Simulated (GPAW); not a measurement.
# PrO2 (Fm-3m) in GPAW: single point with PBE

Aim: the single point of PrO2 with PBE.

All numbers are computed with GPAW 26.7.0; they aren't measurements. Logs are shortened: lines on timing, memory, paths and dates and some standing lists are left out, and cuts for length are marked. The log counts tension as positive stress, the text compression.

## Step 1: The crystal as given

Symmetry: Fm-3m, No. 225, cubic system. Conventional cell: a = 5.381 Å, b = 5.381 Å, c = 5.381 Å, α = 90.00°, β = 90.00°, γ = 90.00°. Around Pr (site symmetry m-3m) lie 8 O at 2.33 Å. Around O (site symmetry -43m) lie 4 Pr at 2.33 Å.

## Step 2: Single point, PBE, collinear spin, ferromagnetic start

run.py

```python
from ase.io import read
from gpaw import PW
from gpaw.dft import DFT

atoms = read('PrO2.cif')
atoms.set_initial_magnetic_moments([2.0, 0.0, 0.0])

dft = DFT(atoms,
          mode=PW(800),
          xc='PBE',
          kpts={'size': (9, 9, 9), 'gamma': True},
          occupations={'name': 'fermi-dirac', 'width': 0.05},
          nbands=27,
          convergence={'density': 1e-05, 'energy': 1e-05},
          maxiter=150,
          txt='gpaw.txt')
print(f'Energy: {dft.calculate_energy():.6f} eV')
print('Forces (eV/A):')
print(dft.calculate_forces().round(4))
print('Stress (eV/A^3):', dft.calculate_stress().round(6))
print('Moments:', dft.magmoms()[1].round(3))
dft.write_gpw_file('gs.gpw')
```

PrO2.cif

```cif
data_PrO2
_cell_length_a 3.80494159
_cell_length_b 3.80494159
_cell_length_c 3.80494159
_cell_angle_alpha 60.00000000
_cell_angle_beta 60.00000000
_cell_angle_gamma 60.00000000
_space_group_name_H-M_alt 'P1'
_space_group_name_Hall 'P 1'
_space_group_IT_number 1
loop_
_space_group_symop_operation_xyz
'x,y,z'
loop_
_atom_site_label
_atom_site_type_symbol
_atom_site_symmetry_multiplicity
_atom_site_Wyckoff_symbol
_atom_site_fract_x
_atom_site_fract_y
_atom_site_fract_z
_atom_site_occupancy
Pr1 Pr 1 a 0.0000000000 0.0000000000 0.0000000000 1
O1 O 1 a 0.7500000000 0.7500000000 0.7500000000 1
O2 O 1 a 0.2500000000 0.2500000000 0.2500000000 1
```

Potentials or basis: GPAW PAW data sets (gpaw-data 1.2.1), pw.

Command:

```bash
> OMP_NUM_THREADS=1 python run.py
```

gpaw.txt:

```text
Diagonalizing LCAO Hamiltonian
Converting LCAO to pw mode

                       O

            O
       Pr

Atoms  # Å, Bohr magnetons
|   | symbol |        x |        y |        z |    initial magnetic moments |
|---|--------|----------|----------|----------|-----------------------------|
| 0 |     Pr | 0.000000 | 0.000000 | 0.000000 | ( 0.0000,  0.0000,  2.0000) |
| 1 |      O | 5.707412 | 3.295176 | 2.330041 | ( 0.0000,  0.0000,  0.0000) |
| 2 |      O | 1.902471 | 1.098392 | 0.776680 | ( 0.0000,  0.0000,  0.0000) |

Unit cell  # Å
| periodic |        x |        y |        z |  lengths |    angles |
|----------|----------|----------|----------|----------|-----------|
|      yes | 3.804942 | 0.000000 | 0.000000 | 3.804942 | 60.000000 |
|      yes | 1.902471 | 3.295176 | 0.000000 | 3.804942 | 60.000000 |
|      yes | 1.902471 | 1.098392 | 3.106722 | 3.804942 | 60.000000 |

Number of symmetries: 48
Symmetry operations  # r_c * U_cc + t_c -> r_c
|    | kind |            matrix            |
|----|------|------------------------------|
|  0 |  σ   |  1, 0, 0,  1, 0,-1,  1,-1, 0 |
|  1 |  C2  |  1, 0, 0,  1,-1, 0,  1, 0,-1 |
|  2 |  E   |  1, 0, 0,  0, 1, 0,  0, 0, 1 |
|  3 |  σ   |  1, 0, 0,  0, 0, 1,  0, 1, 0 |
|  4 |  C4  |  1, 0,-1,  1, 0, 0,  1,-1, 0 |
|  5 |  S6  |  1, 0,-1,  1,-1, 0,  1, 0, 0 |
|  6 |  σ   |  1, 0,-1,  0, 1,-1,  0, 0,-1 |
|  7 |  C3  |  1, 0,-1,  0, 0,-1,  0, 1,-1 |
|  8 |  S6  |  1,-1, 0,  1, 0, 0,  1, 0,-1 |
|  9 |  C4  |  1,-1, 0,  1, 0,-1,  1, 0, 0 |
| 10 |  C3  |  1,-1, 0,  0,-1, 1,  0,-1, 0 |
| 11 |  σ   |  1,-1, 0,  0,-1, 0,  0,-1, 1 |
| 12 |  σ   |  0, 1, 0,  1, 0, 0,  0, 0, 1 |
| 13 |  C4  |  0, 1, 0,  0, 1,-1, -1, 1, 0 |
| 14 |  C3  |  0, 1, 0,  0, 0, 1,  1, 0, 0 |
| 15 |  S6  |  0, 1, 0, -1, 1, 0,  0, 1,-1 |
| 16 |  C2  |  0, 1,-1,  1, 0,-1,  0, 0,-1 |
| 17 |  σ   |  0, 1,-1,  0, 1, 0, -1, 1, 0 |
| 18 |  S4  |  0, 1,-1,  0, 0,-1,  1, 0,-1 |
| 19 |  C4  |  0, 1,-1, -1, 1, 0,  0, 1, 0 |
| 20 |  C3  |  0, 0, 1,  1, 0, 0,  0, 1, 0 |
| 21 |  σ   |  0, 0, 1,  0, 1, 0,  1, 0, 0 |
| 22 |  S6  |  0, 0, 1,  0,-1, 1, -1, 0, 1 |
| 23 |  C4  |  0, 0, 1, -1, 0, 1,  0,-1, 1 |
| 24 |  S4  |  0, 0,-1,  1, 0,-1,  0, 1,-1 |
| 25 |  C3  |  0, 0,-1,  0, 1,-1,  1, 0,-1 |
| 26 |  C2  |  0, 0,-1,  0,-1, 0, -1, 0, 0 |
| 27 |  S6  |  0, 0,-1, -1, 0, 0,  0,-1, 0 |
| 28 |  S4  |  0,-1, 1,  1,-1, 0,  0,-1, 0 |
| 29 |  C4  |  0,-1, 1,  0, 0, 1, -1, 0, 1 |
| 30 |  C2  |  0,-1, 1,  0,-1, 0,  1,-1, 0 |
| 31 |  σ   |  0,-1, 1, -1, 0, 1,  0, 0, 1 |
| 32 |  C3  |  0,-1, 0,  1,-1, 0,  0,-1, 1 |
| 33 |  S6  |  0,-1, 0,  0, 0,-1, -1, 0, 0 |
| 34 |  S4  |  0,-1, 0,  0,-1, 1,  1,-1, 0 |
| 35 |  C2  |  0,-1, 0, -1, 0, 0,  0, 0,-1 |
| 36 |  C2  | -1, 1, 0,  0, 1, 0,  0, 1,-1 |
| 37 |  S6  | -1, 1, 0,  0, 1,-1,  0, 1, 0 |
| 38 |  S4  | -1, 1, 0, -1, 0, 1, -1, 0, 0 |
| 39 |  C3  | -1, 1, 0, -1, 0, 0, -1, 0, 1 |
| 40 |  S6  | -1, 0, 1,  0, 0, 1,  0,-1, 1 |
| 41 |  C2  | -1, 0, 1,  0,-1, 1,  0, 0, 1 |
| 42 |  C3  | -1, 0, 1, -1, 1, 0, -1, 0, 0 |
| 43 |  S4  | -1, 0, 1, -1, 0, 0, -1, 1, 0 |
| 44 |  C2  | -1, 0, 0,  0, 0,-1,  0,-1, 0 |
| 45 |  i   | -1, 0, 0,  0,-1, 0,  0, 0,-1 |
| 46 |  σ   | -1, 0, 0, -1, 1, 0, -1, 0, 1 |
| 47 |  C2  | -1, 0, 0, -1, 0, 1, -1, 1, 0 |

BZ-sampling:
  Number of BZ points: 729
  Number of IBZ points: 35

  Monkhorst-Pack size: [9, 9, 9]
  Monkhorst-Pack shift: [0, 0, 0]

K-points  # in reciprocal-cell coordinates
|     |                                coordinates |     weight |
|-----|--------------------------------------------|------------|
|   0 | (  0.00000000,   0.00000000,   0.00000000) | 0.00137174 |
|   1 | (  0.11111111,   0.11111111,   0.00000000) | 0.00823045 |
|   2 | (  0.11111111,   0.11111111,   0.11111111) | 0.01097394 |
|   3 | (  0.22222222,   0.11111111,   0.11111111) | 0.01646091 |
|   4 | (  0.22222222,   0.22222222,   0.00000000) | 0.00823045 |
|   5 | (  0.22222222,   0.22222222,   0.11111111) | 0.03292181 |
|   6 | (  0.22222222,   0.22222222,   0.22222222) | 0.01097394 |
|   7 | (  0.33333333,   0.22222222,   0.11111111) | 0.03292181 |
|   8 | (  0.33333333,   0.22222222,   0.22222222) | 0.03292181 |
|   9 | (  0.33333333,   0.33333333,  -0.33333333) | 0.01646091 |
| ... |                                            |            |
|  34 | (  0.44444444,   0.44444444,   0.44444444) | 0.01097394 |

Plane wave coefficients: 2017
Cutoff: 800.0 eV

Spin-components: 2 (collinear spins)
Bands:           27
Projectors:      18
Spin-degeneracy: 1
Datatype:        complex128

Parallelization:
  kpt:    1
  domain: 1
  band:   1

Density:
  Valence electrons: 25.0
  Components: 2
  Grid points: [25 25 25]
  Charge: 0.0  # |e|

Potential:
  Grid points: [25 25 25]

species:
  Pr:
    name:    Praseodymium
    Z:       59.0
    valence: 13
    core:    46
    charge:  0.0  # [|e|]
    compensation charges:
      type: gauss
      rc: 0.35  # [Å]
      lmax: 2
    cutoffs:
      filter: 1.17  # [Å]
      core: 2.12  # [Å]
    projectors
    | kind |    occ | energy [eV] | rcut [Å] |
    |------|--------|-------------|----------|
    |   5s |  2.000 |     -39.028 |    1.164 |
    |   6s |  2.000 |      -3.462 |    1.164 |
    |   5p |  6.000 |     -21.474 |    1.164 |
    |   6p |  0.000 |      -1.245 |    1.164 |
    |   5d |  0.000 |      -2.024 |    1.164 |
    |   4f |  3.000 |      -1.247 |    1.164 |
    |    d |        |      25.188 |    1.164 |
    |    f |        |      25.964 |    1.164 |

    Using partial waves for Pr as LCAO basis

  O:
    name:    Oxygen
    Z:       8.0
    valence: 6
    core:    2
    charge:  0.0  # [|e|]
    compensation charges:
      type: gauss
      rc: 0.21  # [Å]
      lmax: 2
    cutoffs:
      filter: 1.17  # [Å]
      core: 0.83  # [Å]
    projectors
    | kind |    occ | energy [eV] | rcut [Å] |
    |------|--------|-------------|----------|
    |   2s |  2.000 |     -23.961 |    0.688 |
    |   2p |  4.000 |      -9.029 |    0.598 |
    |    s |        |       3.251 |    0.688 |
    |    p |        |      18.182 |    0.598 |
    |    d |        |       0.000 |    0.619 |

    Using partial waves for O as LCAO basis

Reference energy: -255441.251791  # eV

eigensolver:
  PPCG
  Converge bands: occupied
  niter=2

density mixing:
  MSR1-Mixer
  Pratt-step length: 0.05
  Maximum mixing coefficient: 0.75
  Old densities: 10
  SVD Regularization: 0.005
  Good broyden scale: 1.0
  Trust region scale: 1.0
  Backstep threshold: 4.0
  History deletion threshold: 6.0
  Fourier metric: weight=20.0, sigma=0.015

occupation numbers:
  Fermi-Dirac:
    width: 0.0500  # eV

poisson solver:
  ecut: 6400.0  # eV

xc functional:
  name: PBE with 2 nearest neighbor stencil

convergence criteria:
- Maximum integral of absolute [dens]ity change: 1e-05 electrons / valence electron
- Maximum [total energy] change in last 3 cyles: 1e-05 eV / valence electron
- Maximum integral of absolute [eigenst]ate change: 4e-08 eV^2 / valence electron
maximum number of iterations: 150

SCF iterations
|iter     | |      energy | eigst |  dens |  magmom |
|---------|-|-------------|-------|-------|---------|
|iter:   1| |  -40.825083 | +0.13 |       |  +2.0014|
|iter:   2| |  -34.645453 | -1.57 | -0.55 |  +1.9094|
|iter:   3| |  -58.490669 | +0.67 | -0.61 |  +1.2041|
|iter:   4| |  -27.054066 | -0.34 | -0.08 |  +1.1498|
|iter:   5| |  -26.236766 | -2.25 | -1.02 |  +1.0845|
|iter:   6| |  -25.487330 | -1.76 | -1.15 |  +1.0026|
|iter:   7| |  -25.245652 | -2.53 | -1.36 |  +0.9970|
|iter:   8| |  -25.221801 | -3.38 | -1.54 |  +0.9903|
|iter:   9| |  -25.507587 | -1.64 | -1.57 |  +0.9830|
|iter:  10| |  -25.223591 | -1.80 | -1.05 |  +1.0180|
|iter:  11| |  -25.097471 | -2.81 | -1.55 |  +1.0100|
|iter:  12| |  -25.086338 | -3.20 | -2.01 |  +1.0137|
|iter:  13| |  -25.086923 | -4.53 | -2.50 |  +1.0104|
|iter:  14| |  -25.087157 | -4.54 | -2.46 |  +0.9999|
|iter:  15| |  -25.087130c| -6.19 | -3.02 |  +1.0001|
|iter:  16| |  -25.087145c| -6.70 | -3.55 |  +0.9995|
|iter:  17| |  -25.087145c| -7.84c| -3.97 |  +0.9999|
|iter:  18| |  -25.087145c| -8.25c| -4.77 |  +1.0000|
|iter:  19| |  -25.087145c| -8.78c| -5.35c|  +1.0000|
SCF steps: 19
Energy contributions relative to reference atoms: (reference = -255441.251791)

Energy contributions:
  Kinetic:         -70.204980
  Coulomb:          50.547713
  Zero:              4.748870
  External:          0.000000
  Xc:              -10.138374
  Entropy:          -0.080748
  Spinorbit:         0.000000
  ----------------------------
  Free energy:     -25.127519
  Extrapolated:    -25.087145

Forces  # eV/Ang
|       x |        y |        z |
|---------|----------|----------|
| 0.00000 | -0.00000 |  0.00000 |  # Pr   0
| 0.00000 | -0.00000 | -0.00000 |  # O    1
| 0.00000 |  0.00000 |  0.00000 |  # O    2

Stress tensor  # eV/Ang^3
|         x |         y |         z |
|-----------|-----------|-----------|
| -0.034473 |  0.000000 |  0.000000 |
|  0.000000 | -0.034473 |  0.000000 |
|  0.000000 |  0.000000 | -0.034473 |

Total magnetic moment: (0.000000, 0.000000, 0.999997)

Local magnetic moments
|        x |        y |         z |
|----------|----------|-----------|
| 0.000000 | 0.000000 |  1.157595 |  # Pr   0
| 0.000000 | 0.000000 | -0.072462 |  # O    1
| 0.000000 | 0.000000 | -0.072462 |  # O    2

Writing to gs.gpw (mode='')

  __  _  _
 | _ |_)|_||  |
 |__||  | ||/\| - 26.7.0

Input parameters:
  mode=PW(ecut=800.0),
  convergence={'density': 1e-05, 'energy': 1e-05},
  kpts=MonkhorstPack(size=(9, 9, 9), gamma=True),
  maxiter=150,
  nbands=27,
  occupations=Occupations(name='fermi-dirac', width=0.05),
  xc=XC(name='PBE')
# Writing to gs.gpw (mode='')
```

Run time: 2.2 min. Hardware: 1 thread of Arm Neoverse V1, shared host; peak memory 0.26 GiB.

What came out:

| Property | Result |
| --- | --- |
| Free energy | -25.1275 eV |
| Pressure | 5.5 GPa |
| Band gap on the k mesh | none (metal or under the smearing width) |
| Net moment | 1.00 μB per cell |
| Site moments | Pr +1.16; O -0.07 μB |

Caveat: one-centre terms of the f shell are cut off; the magnetic or orbital state may not be the lowest; spin-orbit coupling is left out, which moves the levels of the heavy elements; without U or exact exchange the f levels are misplaced, which can close gaps and shift moments and volumes.

## Step 3: For comparison

An earlier run on the cell as given: functional PBE; potentials or basis GPAW PAW data sets (gpaw-data 1.2.1); cutoff 800 eV; basis pw; k mesh 9 × 9 × 9; occupations fermi-dirac, width 0.05 eV; collinear spin, ferromagnetic start; starting moments [2.0, 0.0, 0.0] μB.

- Pressure: 5.5 GPa
- Band gap on the k mesh: none (metal or under the smearing width)
- Net moment: 1.00 μB per cell
- Site moments: Pr +1.16; O -0.07 μB

## Step 4: How close it comes

Step 2. The gap isn't set beside the deposited one, since this odd mesh misses points on the zone boundary.
